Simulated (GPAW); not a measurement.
Crystal: Co2As.

```
CELL_PARAMETERS angstrom
3.91560 0.00000 0.00000
-1.95780 3.39101 0.00000
0.00000 0.00000 2.76050
ATOMIC_POSITIONS crystal
As 0.00000 0.00000 0.50000
Co 0.33333 0.66667 0.50000
Co 0.66667 0.33333 0.00000
```

The cell comes from a database or a generator and needn't be the stable form of this composition.

- Program: GPAW 26.7.0
- Task: relaxation of cell and atoms
- Functional: revPBE
- Dispersion: D4
- Potentials or basis: the program's PAW data sets (release 1.2.1) made for this functional
- Cutoff: 600 eV
- Basis: pw
- k mesh: 6 × 6 × 7
- Occupations: fermi-dirac, width 0.05 eV
- Spin: collinear spin, ferromagnetic start
- Starting moments: [0.0, 2.0, 2.0] μB

At the start: pressure -7.6 GPa; volume 12.22 Å³/atom.

Task: Where does the relaxation end?

Result: Over 8 steps the energy falls by 12.1 meV/atom and the volume is 11.67 Å³/atom (-4.5 %); space group P-6m2 (No. 187, to 0.05 Å); moment 1.52 μB per cell.

The path:
```
step  energy change (eV)  largest force (eV/Å)  pressure (GPa)  volume (Å³)
   1              0.0000                0.0000           -7.57        36.65
   2             -0.0121                0.0000           -6.30        36.35
   3             -0.0325                0.0000            1.02        34.93
   4             -0.0341                0.0000            0.11        35.08
   5             -0.0350                0.0000           -0.28        35.13
   6             -0.0363                0.0000           -0.56        35.13
   7             -0.0363                0.0000           -0.27        35.06
   8             -0.0362                0.0000           -0.04        35.02
```

Final structure:
```
CELL_PARAMETERS angstrom
3.87693 0.00000 0.00000
-1.93847 3.35752 0.00000
0.00000 0.00000 2.69009
ATOMIC_POSITIONS crystal
As 0.00000 0.00000 0.50000
Co 0.33333 0.66667 0.50000
Co 0.66667 0.33333 0.00000
```

Caveat: each step starts from the last one's moments, so a moment once lost doesn't come back; the real-space grid changes only in steps as the cell moves; pairwise dispersion overbinds metals, which lowers pressure and volume.

The revPBE+D4 cell relaxation behind this (3 atoms in its input) needed 7.9 min of wall time on one thread of Arm Neoverse V2. The host was shared with other jobs, which can slow a run.
